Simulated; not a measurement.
# CsI (Pm-3m): notebook

The runs below take CsI through band structure, elastic constants, Born charges and dielectric tensor, with PBEsol, RPBE, revPBE, PBE.

Program: an electronic-structure code. These are calculated values, not measurements. Logs are shortened: lines on timing, memory, paths and dates and some standing lists are left out, and cuts for length are marked.

### 1 The structure

It takes space group Pm-3m (No. 221, cubic). Conventional cell: a = 4.567 Å, b = 4.567 Å, c = 4.567 Å, α = 90.00°, β = 90.00°, γ = 90.00°. Cs (site symmetry m-3m) is surrounded by 8 I at 3.95 Å. Around I (site symmetry m-3m) lie 8 Cs at 3.95 Å.

### 2 Band structure, PBEsol, spin-orbit coupling, no magnetisation

File input.yaml:

```yaml
crystal:
  lattice:
    - [4.5667, 0.0, 0.0]
    - [0.0, 4.5667, 0.0]
    - [0.0, 0.0, 4.5667]
  atoms:
    - { symbol: Cs, position: [0.0, 0.0, 0.0] }
    - { symbol: I, position: [0.5, 0.5, 0.5] }
hamiltonian:
  xc: pbesol
  pseudopotentials: { kind: paw_fr }
magnetization:
  noncollinear: true
  spin_orbit: true
kpoints:
  mp_grid: { grid: [5, 5, 5] }
  band_path:
    path:
      - [[0.0, 0.0, 0.0], [0.0, 0.5, 0.0], [0.5, 0.5, 0.0], [0.0, 0.0, 0.0], [0.5, 0.5, 0.5], [0.0, 0.5, 0.0]]
      - [[0.5, 0.5, 0.0], [0.5, 0.5, 0.5]]
    npoints: 14
scf:
  occupations: { method: fermi_dirac, width: 0.05 }
  n_extra_bands: 6
output:
  forces: true
  stress: true
  eigenvalues: true
  fatbands: true
  write_density: true
  write_potential: true
  elf: true
  volumetric_format: npy
```

Potentials or basis: built-in PAW.

The run is started by

```sh
dft run input.yaml --threads 2 --pin off --max-ram 5632MiB --backend cpu --events-out ev --progress --plain --runs-dir out
```

The program printed:

```text
Warning: RAYON_NUM_THREADS=2 ignored (pool sized by the plan → 2); use --threads N
scf.n_extra_bands = 6 over 26 filled bands (N_el = 26.0): the run solves 32 bands
Engine: dft, x86_64-unknown-linux-gnu
Pseudopotentials: kind: paw_fr
Pseudopotential: Cs, paw_fr, valence charge 9, recommended cutoff 420 eV (normal), Cs.paw#standard-fr
Pseudopotential: I, paw_fr, valence charge 17, recommended cutoff 420 eV (normal), I.paw#standard-fr
Functional definition: PBEsol
  exchange = pbesol_x
  correlation = pbesol_c
non-collinear run that drives no moment, with spin-orbit: no starting moment large enough to seed its density (crystal.atoms[].spin), no starting occupations that ask for one, no magnetisation constraint and no magnetic field, so the semilocal B_xc is pinned to zero
Crystal: 2 atoms, lattice volume = 95.237 Å³
Basis set: ecut = 420 eV, 1863 PW (Γ), exchange–correlation on 64×64×64 points (8 copies of the dense FFT grid, shifted against one another)
Bands: 32, of which v1, the nominal top of the filled ones, is band 26 counted from 1 (25 counted from 0)
Symmetry: 48 space group operations + 48 with time reversal
Magnetic group: BNS 221.93 (UNI 1595), of the structure as read, at distance tolerance 4.6e-5 Å
k-points: 10 of 125
Projection manifold: j_resolved (fully-relativistic pseudo-atomic orbitals)
Non-local potential: Cs, projectors of the file, l = 0: 3, l = 1: 4, l = 2: 4, l = 3: 4
Non-local potential: I, projectors of the file, l = 0: 2, l = 1: 4, l = 2: 4, l = 3: 4
PAW form: soft (Blöchl's): semilocal exchange-correlation on the pseudo side does not see the compensation charge
PAW frozen core: Cs, regenerated for the run's functional, and the local potential with it (the file was generated under x = pbe(κ = 0.804, μ = 0.2195149727645171), c = pbe(β = 0.06672455060314922))
PAW frozen core: I, regenerated for the run's functional, and the local potential with it (the file was generated under x = pbe(κ = 0.804, μ = 0.2195149727645171), c = pbe(β = 0.06672455060314922))
PAW one-centre angular grid: Cs, 194 points (default); XC on 64 Gauss nodes
PAW one-centre angular grid: I, 590 points (default); XC on 64 Gauss nodes
Initial density: superposition of atomic densities (chi_scale 0.1, normalization cell, long waves kept (reshape's long-wave potential 0.00 eV rms))
Initial wavefunctions: pseudopotential atomic-orbital guess
Functional: x = pbesol(κ = 0.804, μ = 0.12345679012345678), c = pbesol(β = 0.046)
SCF iter   1: F=—  HF=-13029.565065 eV  |F-HF|=—  |Δ(HF+E_count)|=         —  Δρ=3.54e-2  dr2=3.16e0  dr2_m=0.00e0 (ungated)  ethr=3.10e-3  |M|=0.00e0 ∫|m|=0.00e0 μB  |m|>n=0.0e0 m-floor=0.0e0 τ_xc=0.0e0  β_m=0.30  ⟨swp⟩=10.7  Hψ=1051  notcnv=0
preconditioner: auto → Resta (q_TF=auto, 2.197 Å⁻¹)  ε∞=3.0  [insulator: Δε(μ)=2.039 eV  Ē_g=10.057 eV  σ=0.050 eV  W_gap=1.00  n_scr=18 (ndim 8)  ℏωp=14.2 eV  f_vac=0.000  D(μ)=0.00/eV (n_scr^D=0)  ε∞_Penn≈3.0]
spin=Noncollinear: Resta preconditioning applied to the charge; magnetization (m_x, m_y, m_z) channels mix plain (no charge-response kernel on spin).
SCF iter   2: F=—  HF=-13028.756021 eV  |F-HF|=—  |Δ(HF+E_count)|=   8.09e-1  Δρ=2.08e-2  dr2=1.12e0  dr2_m=0.00e0 (ungated)  ethr=3.10e-3  |M|=0.00e0 ∫|m|=0.00e0 μB  |m|>n=0.0e0 m-floor=0.0e0 τ_xc=0.0e0  β_m=0.51  ⟨swp⟩=3.8  Hψ=359  notcnv=0  defer=16
SCF iter   3: F=—  HF=-13028.307944 eV  |F-HF|=—  |Δ(HF+E_count)|=   4.48e-1  Δρ=3.60e-3  dr2=2.74e-2  dr2_m=0.00e0 (ungated)  ethr=3.10e-3  |M|=0.00e0 ∫|m|=0.00e0 μB  |m|>n=0.0e0 m-floor=0.0e0 τ_xc=0.0e0  β_m=0.71  ⟨swp⟩=4.3  Hψ=294  notcnv=0  defer=18
SCF iter   4: F=—  HF=-13028.305741 eV  |F-HF|=—  |Δ(HF+E_count)|=   2.20e-3  Δρ=1.52e-3  dr2=3.60e-3  dr2_m=0.00e0 (ungated)  ethr=1.05e-4  |M|=0.00e0 ∫|m|=0.00e0 μB  |m|>n=0.0e0 m-floor=0.0e0 τ_xc=0.0e0  β_m=0.86  ⟨swp⟩=4.4  Hψ=369  notcnv=0  defer=14
SCF iter   5: F=—  HF=-13028.305798 eV  |F-HF|=—  |Δ(HF+E_count)|=   5.66e-5  Δρ=2.46e-4  dr2=4.75e-5  dr2_m=0.00e0 (ungated)  ethr=1.38e-5  |M|=0.00e0 ∫|m|=0.00e0 μB  |m|>n=0.0e0 m-floor=0.0e0 τ_xc=0.0e0  β_m=0.85  ⟨swp⟩=2.0  Hψ=262  notcnv=0  defer=16
SCF iter   6: F=—  HF=-13028.305886 eV  |F-HF|=—  |Δ(HF+E_count)|=   8.76e-5  Δρ=6.52e-5  dr2=3.81e-6  dr2_m=0.00e0 (ungated)  ethr=1.83e-7  |M|=0.00e0 ∫|m|=0.00e0 μB  |m|>n=0.0e0 m-floor=0.0e0 τ_xc=0.0e0  β_m=0.92  ⟨swp⟩=2.0  Hψ=281  notcnv=0  defer=18
SCF iter   7: F=—  HF=-13028.305895 eV  |F-HF|=—  |Δ(HF+E_count)|=   9.47e-6  Δρ=1.06e-5  dr2=2.65e-7  dr2_m=0.00e0 (ungated)  ethr=1.46e-8  |M|=0.00e0 ∫|m|=0.00e0 μB  |m|>n=0.0e0 m-floor=0.0e0 τ_xc=0.0e0  β_m=0.96  ⟨swp⟩=2.0  Hψ=218  notcnv=0  defer=18
SCF iter   8: F=-13028.305895 eV  HF=-13028.305895 eV  |F-HF|=5.42e-9  |Δ(HF+E_count)|=   9.58e-8  Δρ=2.34e-6  dr2=8.39e-9  dr2_m=0.00e0 (ungated)  ethr=3.85e-10  |M|=0.00e0 ∫|m|=0.00e0 μB  |m|>n=0.0e0 m-floor=0.0e0 τ_xc=0.0e0  ⟨swp⟩=17.6  Hψ=1351  notcnv=0
SCF 1 converged in 8 iterations: F = -13028.305895 eV  dr2 = 8.39e-9
NSCF: frozen V_eff on 86 k-points
SCF converged after 8 iterations
Magnetization: |M| = 0.0000 μB,  M = (+0.0000, +0.0000, +0.0000) μB
Absolute magnetization: 0.0000 μB (∫|m|)
  site 0: m = (+0.0000, +0.0000, +0.0000) μB, |m| = 0.0000 μB  (R = 1.63 Å)
  site 1: m = (+0.0000, +0.0000, +0.0000) μB, |m| = 0.0000 μB  (R = 1.63 Å)
Free energy (F): -13028.305895 eV
Harris-Foulkes:  -13028.305895 eV  (|F-HF|=5.42e-9)
Internal energy: -13028.305895 eV  (E = F + TS)
E sigma→0 (E₀):  -13028.305895 eV
Fermi energy:    5.884506 eV
--- Per-component energies (eV) ---
  E_band       = -436.840759
  E_kinetic    = 332.278502
  E_local      = -2451.463840  (includes V_loc(G=0)·N_el)
  E_nonlocal   = -56.371183
  E_hartree    = 1217.358301
  E_xc         = -300.341538
  E_vxc        = -255.151644  (∫ρ·V_xc dr)
  E_paw        = -9728.336851  (= ΣΔE_a)
  E_vpaw       = -440.848641  (= ΣTr[D̂ρ^β])
  E_aug_tail   = 0.000027  (compensation charges beyond the density's cutoff)
  E_ewald      = -2041.990108
  E_core_change = 0.560795  (= ΣΔE_core)
  E_smearing   = -0.000000  (= −TS)
  E_closure    = -0.000000  (closes the sum)
  Σ components = -13028.305895   (vs F -13028.305895, Δ=0.00e0)
--- Forces (eV/Å), atoms counted from 1 ---
  atom   1  Cs    -0.00000000     0.00000000     0.00000000
  atom   2  I      0.00000000    -0.00000000     0.00000000
  max |Σ_I F_I| component: 4.29e-29 eV/Å
--- Stress (GPa, compression-positive) ---
       -0.445948       0.000000       0.000000
        0.000000      -0.445948      -0.000000
        0.000000       0.000000      -0.445948
  P = ⅓ Tr σ = -0.4459 GPa (-4.459 kbar)
--- Band table (eV; the first three rows and the last of 10) ---
  k-point 0: bands = ["-39.9823", "-39.9823", "-39.9823", "-39.9823", "-38.2675", "-38.2675", "-38.2666", "-38.2666", "-38.2666", "-38.2666", "-16.4526", "-16.4526", "-6.8128", "-6.8128", "-4.3050", "-4.3050", "-2.6548", "-2.6548", "-2.6548", "-2.6548", "3.0380", "3.0380", "4.1103", "4.1103", "4.1103", "4.1103", "7.5790", "7.5790", "7.9589", "7.9589", "7.9589", "7.9589"]
  k-point 1: bands = ["-39.9823", "-39.9823", "-39.9823", "-39.9823", "-38.2675", "-38.2675", "-38.2666", "-38.2666", "-38.2666", "-38.2666", "-16.4439", "-16.4439", "-6.8175", "-6.8175", "-4.3036", "-4.3036", "-2.6926", "-2.6926", "-2.6290", "-2.6290", "2.7669", "2.7669", "3.6906", "3.6906", "4.0476", "4.0476", "8.1963", "8.1963", "8.3735", "8.3735", "8.8209", "8.8209"]
  k-point 2: bands = ["-39.9823", "-39.9823", "-39.9823", "-39.9823", "-38.2675", "-38.2675", "-38.2666", "-38.2666", "-38.2665", "-38.2665", "-16.4297", "-16.4297", "-6.8285", "-6.8285", "-4.2982", "-4.2982", "-2.7386", "-2.7386", "-2.5863", "-2.5863", "2.2148", "2.2148", "3.4178", "3.4178", "3.9422", "3.9422", "8.8046", "8.8046", "9.8157", "9.8157", "10.2907", "10.2907"]
  k-point 9: bands = ["-39.9823", "-39.9823", "-39.9823", "-39.9823", "-38.2676", "-38.2676", "-38.2665", "-38.2665", "-38.2665", "-38.2665", "-16.3893", "-16.3893", "-6.5699", "-6.5699", "-4.4993", "-4.4993", "-2.9322", "-2.9322", "-2.9192", "-2.9192", "2.1555", "2.1555", "2.9018", "2.9018", "2.9821", "2.9821", "9.8630", "9.8630", "10.3936", "10.3936", "10.6200", "10.6200"]
```

Wall time 43 s (2 threads of Intel Xeon at 2.50GHz (Skylake/Cascade Lake), shared host); peak memory 0.65 GiB.

Results:

```
Free energy             : -13028.3059 eV
Pressure                : -0.4 GPa
Band gap on the k mesh  : 3.47 eV, direct
Band gap along the path : 3.47 eV, direct
```

Levels at the corners of the path, in eV from the valence-band top:
| point | band 22 | band 23 | band 24 | band 25 | band 26 | band 27 | band 28 | band 29 | band 30 | band 31 |
| --- | --- | --- | --- | --- | --- | --- | --- | --- | --- | --- |
| Γ | -1.07 | 0.00 | 0.00 | 0.00 | 0.00 | 3.47 | 3.47 | 3.85 | 3.85 | 3.85 |
| X | -1.99 | -0.72 | -0.72 | -0.19 | -0.19 | 4.88 | 4.88 | 6.09 | 6.09 | 6.38 |
| M | -1.52 | -0.91 | -0.91 | -0.12 | -0.12 | 3.90 | 3.90 | 4.58 | 4.58 | 5.80 |
| Γ | -1.07 | 0.00 | 0.00 | 0.00 | 0.00 | 3.47 | 3.47 | 3.85 | 3.85 | 3.85 |
| R | -2.11 | -1.34 | -1.34 | -1.34 | -1.34 | 6.51 | 6.51 | 6.97 | 6.97 | 6.97 |
| X | -1.99 | -0.72 | -0.72 | -0.19 | -0.19 | 4.88 | 4.88 | 6.09 | 6.09 | 6.38 |
| M | -1.52 | -0.91 | -0.91 | -0.12 | -0.12 | 3.90 | 3.90 | 4.58 | 4.58 | 5.80 |
| R | -2.11 | -1.34 | -1.34 | -1.34 | -1.34 | 6.51 | 6.51 | 6.97 | 6.97 | 6.97 |

Caveat: the PAW data sets come from PBE, with cores solved anew for the run's functional, which leaves a small shift of forces and pressure.

### 3 Band structure, RPBE

input.yaml: that of step 2 with these lines changed.

```diff
@@ -9,9 +9,6 @@
 hamiltonian:
-  xc: pbesol
-  pseudopotentials: { kind: paw_fr }
-magnetization:
-  noncollinear: true
-  spin_orbit: true
+  xc: rpbe
+  pseudopotentials: { kind: paw }
 kpoints:
-  mp_grid: { grid: [5, 5, 5] }
+  mp_grid: { grid: [6, 6, 6] }
   band_path:
@@ -28,3 +25,3 @@
   eigenvalues: true
-  fatbands: true
+  fatbands: false
   write_density: true
```

Potentials or basis: built-in PAW.

The run is started by

```sh
dft run input.yaml --threads 2 --pin off --max-ram 5632MiB --backend cpu --events-out ev --progress --plain --runs-dir out
```

The program printed:

```text
Warning: RAYON_NUM_THREADS=2 ignored (pool sized by the plan → 2); use --threads N
scf.n_extra_bands = 6 over 13 filled bands (N_el = 26.0): the run solves 19 bands
Engine: dft, x86_64-unknown-linux-gnu
Pseudopotentials: kind: paw
Pseudopotential: Cs, paw, valence charge 9, recommended cutoff 420 eV (normal), Cs.paw
Pseudopotential: I, paw, valence charge 17, recommended cutoff 420 eV (normal), I.paw
Functional definition: RPBE
  parameter kappa = 0.804
  parameter beta = 0.06672455060314922
  exchange = rpbe_x(kappa = kappa, mu = beta*pi^2/3)
  correlation = pbe_c(beta = beta)
Crystal: 2 atoms, lattice volume = 95.237 Å³
Basis set: ecut = 420 eV, 1863 PW (Γ), exchange–correlation on 64×64×64 points (8 copies of the dense FFT grid, shifted against one another)
Bands: 19, of which v1, the nominal top of the filled ones, is band 13 counted from 1 (12 counted from 0)
Symmetry: 48 space group operations
Space group: Pm-3m (ITA 221), of the structure as read, at distance tolerance 4.6e-5 Å
k-points: 20 of 216
Non-local potential: Cs, projectors of the file, l = 0: 3, l = 1: 2, l = 2: 2, l = 3: 2
Non-local potential: I, projectors of the file, l = 0: 2, l = 1: 2, l = 2: 2, l = 3: 2
PAW form: soft (Blöchl's): semilocal exchange-correlation on the pseudo side does not see the compensation charge
PAW frozen core: Cs, regenerated for the run's functional, and the local potential with it (the file was generated under x = pbe(κ = 0.804, μ = 0.2195149727645171), c = pbe(β = 0.06672455060314922))
PAW frozen core: I, regenerated for the run's functional, and the local potential with it (the file was generated under x = pbe(κ = 0.804, μ = 0.2195149727645171), c = pbe(β = 0.06672455060314922))
PAW one-centre angular grid: Cs, 194 points (default); XC on 64 Gauss nodes
PAW one-centre angular grid: I, 590 points (default); XC on 64 Gauss nodes
Initial density: superposition of atomic densities (neutral atoms: chi_scale 0, normalization atom), corrected by the library's trained network
Initial wavefunctions: pseudopotential atomic-orbital guess
Functional: x = rpbe, c = pbe(β = 0.06672455060314922)
SCF iter   1: F=—  HF=-13205.432195 eV  |F-HF|=—  |Δ(HF+E_count)|=         —  Δρ=1.58e-3  dr2=3.78e-3  ethr=1.77e-3  ⟨swp⟩=9.7  Hψ=2301  notcnv=0
preconditioner: auto → Resta (q_TF=auto, 2.197 Å⁻¹)  ε∞=2.5  [insulator: Δε(μ)=4.194 eV  Ē_g=11.644 eV  σ=0.050 eV  W_gap=1.00  n_scr=18 (ndim 8)  ℏωp=14.2 eV  f_vac=0.025  D(μ)=0.00/eV (n_scr^D=0)  ε∞_Penn≈2.5]
SCF iter   2: F=—  HF=-13205.432173 eV  |F-HF|=—  |Δ(HF+E_count)|=   2.15e-5  Δρ=8.94e-4  dr2=9.81e-4  ethr=1.45e-5  ⟨swp⟩=2.2  Hψ=744  notcnv=0  defer=14
SCF iter   3: F=—  HF=-13205.432442 eV  |F-HF|=—  |Δ(HF+E_count)|=   2.69e-4  Δρ=1.56e-4  dr2=2.72e-5  ethr=3.77e-6  ⟨swp⟩=2.0  Hψ=489  notcnv=0  defer=14
SCF iter   4: F=—  HF=-13205.432478 eV  |F-HF|=—  |Δ(HF+E_count)|=   3.63e-5  Δρ=2.68e-5  dr2=7.51e-7  ethr=1.05e-7  ⟨swp⟩=2.0  Hψ=509  notcnv=0  defer=14
iter 5 did not close the SCF: its close was put off for the readings that it lacked (scf_convergence_deferred on its scf_iter line)
SCF iter   5: F=-13205.432483 eV  HF=-13205.432483 eV  |F-HF|=2.11e-7  |Δ(HF+E_count)|=   4.14e-6  Δρ=7.38e-6  dr2=5.50e-8  ethr=2.89e-9  ⟨swp⟩=2.0  Hψ=609  notcnv=0  defer=14
SCF iter   6: F=-13205.432483 eV  HF=-13205.432483 eV  |F-HF|=3.87e-9  |Δ(HF+E_count)|=   2.75e-7  Δρ=1.47e-6  dr2=2.40e-9  ethr=2.11e-10  ⟨swp⟩=12.1  Hψ=2763  notcnv=0
SCF 1 converged in 6 iterations: F = -13205.432483 eV  dr2 = 2.40e-9
NSCF: frozen V_eff on 86 k-points
SCF converged after 6 iterations
Free energy (F): -13205.432483 eV
Harris-Foulkes:  -13205.432483 eV  (|F-HF|=3.87e-9)
Internal energy: -13205.432483 eV  (E = F + TS)
E sigma→0 (E₀):  -13205.432483 eV
Fermi energy:    6.251497 eV
--- Per-component energies (eV) ---
  E_band       = -430.899601
  E_kinetic    = 332.281032
  E_local      = -2448.719242  (includes V_loc(G=0)·N_el)
  E_nonlocal   = -61.346078
  E_hartree    = 1220.310637
  E_xc         = -304.137505
  E_vxc        = -256.232329  (∫ρ·V_xc dr)
  E_paw        = -9901.717251  (= ΣΔE_a)
  E_vpaw       = -437.506755  (= ΣTr[D̂ρ^β])
  E_aug_tail   = -0.000015  (compensation charges beyond the density's cutoff)
  E_ewald      = -2041.990108
  E_core_change = -0.113953  (= ΣΔE_core)
  E_smearing   = -0.000000  (= −TS)
  E_closure    = -0.000000  (closes the sum)
  Σ components = -13205.432483   (vs F -13205.432483, Δ=0.00e0)
--- Forces (eV/Å), atoms counted from 1 ---
  atom   1  Cs    -0.00000000     0.00000000     0.00000000
  atom   2  I     -0.00000000    -0.00000000     0.00000000
  max |Σ_I F_I| component: 4.34e-30 eV/Å
--- Stress (GPa, compression-positive) ---
        2.045923       0.000000       0.000000
        0.000000       2.045923       0.000000
        0.000000       0.000000       2.045923
  P = ⅓ Tr σ = 2.0459 GPa (20.459 kbar)
--- Band table (eV; the first three rows and the last of 20) ---
  k-point 0: bands = ["-38.7481", "-38.7481", "-38.7481", "-38.7467", "-38.7467", "-16.3007", "-6.5038", "-3.0227", "-3.0227", "-3.0227", "4.0192", "4.0192", "4.0192", "8.2750", "8.4878", "8.4878", "11.9405", "11.9405", "11.9405"]
  k-point 1: bands = ["-38.7481", "-38.7481", "-38.7481", "-38.7467", "-38.7467", "-16.2947", "-6.5065", "-3.0586", "-3.0077", "-3.0077", "3.5756", "3.9842", "3.9842", "8.6518", "8.8169", "9.0975", "11.8633", "11.8633", "12.0616"]
  k-point 2: bands = ["-38.7482", "-38.7482", "-38.7481", "-38.7467", "-38.7466", "-16.2828", "-6.5142", "-3.1190", "-2.9774", "-2.9774", "2.8930", "3.9120", "3.9120", "9.1059", "9.9693", "10.3806", "11.7295", "11.9062", "11.9062"]
  k-point 19: bands = ["-38.7482", "-38.7482", "-38.7482", "-38.7465", "-38.7465", "-16.2350", "-6.2334", "-3.2608", "-3.2608", "-3.2608", "2.8416", "2.8416", "2.8416", "11.4837", "11.4837", "11.4837", "12.0725", "12.0725", "12.0725"]
```

bands.tsv:

```text
# k_distance	band_0	band_1	band_2	band_3	band_4	band_5	band_6	band_7	band_8	band_9	band_10	band_11	band_12	band_13	band_14	band_15	band_16	band_17	band_18
[... 99 lines left out ...]
5.102841	-44.999692	-44.999691	-44.999690	-44.997975	-44.997961	-22.487524	-12.490216	-9.517810	-9.517810	-9.496596	-3.389535	-3.389535	-3.360720	4.957932	5.055351	5.055351	5.669676	6.037545	6.037545
5.151979	-44.999692	-44.999692	-44.999692	-44.997969	-44.997961	-22.486772	-12.486276	-9.513727	-9.513727	-9.508362	-3.404749	-3.404749	-3.397531	5.157758	5.177163	5.177163	5.782450	5.886062	5.886062
5.201117	-44.999692	-44.999692	-44.999692	-44.997961	-44.997961	-22.486517	-12.484938	-9.512340	-9.512340	-9.512340	-3.409899	-3.409899	-3.409899	5.232178	5.232178	5.232178	5.821032	5.821032	5.821032
```

Wall time 5.5 s (2 threads of Intel Xeon at 2.50GHz (Skylake/Cascade Lake), shared host); peak memory 0.4 GiB.

Results:

| Item | Value |
| --- | --- |
| Free energy | -13205.4325 eV |
| Pressure | 2.0 GPa |
| Band gap on the k mesh | 4.17 eV, indirect (least direct gap 4.26 eV) |
| Band gap along the path | 4.17 eV, indirect (least direct gap 4.26 eV) |

Levels at the corners of the path, in eV from the valence-band top:
| point | band 9 | band 10 | band 11 | band 12 | band 13 | band 14 | band 15 | band 16 | band 17 | band 18 |
| --- | --- | --- | --- | --- | --- | --- | --- | --- | --- | --- |
| Γ | -7.12 | -7.12 | -0.08 | -0.08 | -0.08 | 4.17 | 4.39 | 4.39 | 7.84 | 7.84 |
| X | -7.06 | -7.06 | -1.49 | -0.23 | -0.23 | 5.40 | 6.72 | 6.89 | 6.93 | 8.01 |
| M | -7.47 | -7.03 | -0.84 | -0.84 | 0.00 | 4.48 | 5.10 | 6.22 | 6.22 | 9.64 |
| Γ | -7.12 | -7.12 | -0.08 | -0.08 | -0.08 | 4.17 | 4.39 | 4.39 | 7.84 | 7.84 |
| R | -7.36 | -7.36 | -1.26 | -1.26 | -1.26 | 7.38 | 7.38 | 7.38 | 7.97 | 7.97 |
| X | -7.06 | -7.06 | -1.49 | -0.23 | -0.23 | 5.40 | 6.72 | 6.89 | 6.93 | 8.01 |
| M | -7.47 | -7.03 | -0.84 | -0.84 | 0.00 | 4.48 | 5.10 | 6.22 | 6.22 | 9.64 |
| R | -7.36 | -7.36 | -1.26 | -1.26 | -1.26 | 7.38 | 7.38 | 7.38 | 7.97 | 7.97 |

Caveat: spin-orbit coupling is left out, which moves the levels of the heavy elements; the PAW data sets come from PBE, with cores solved anew for the run's functional, which leaves a small shift of forces and pressure.

(Part 1 of 2 ends here.)
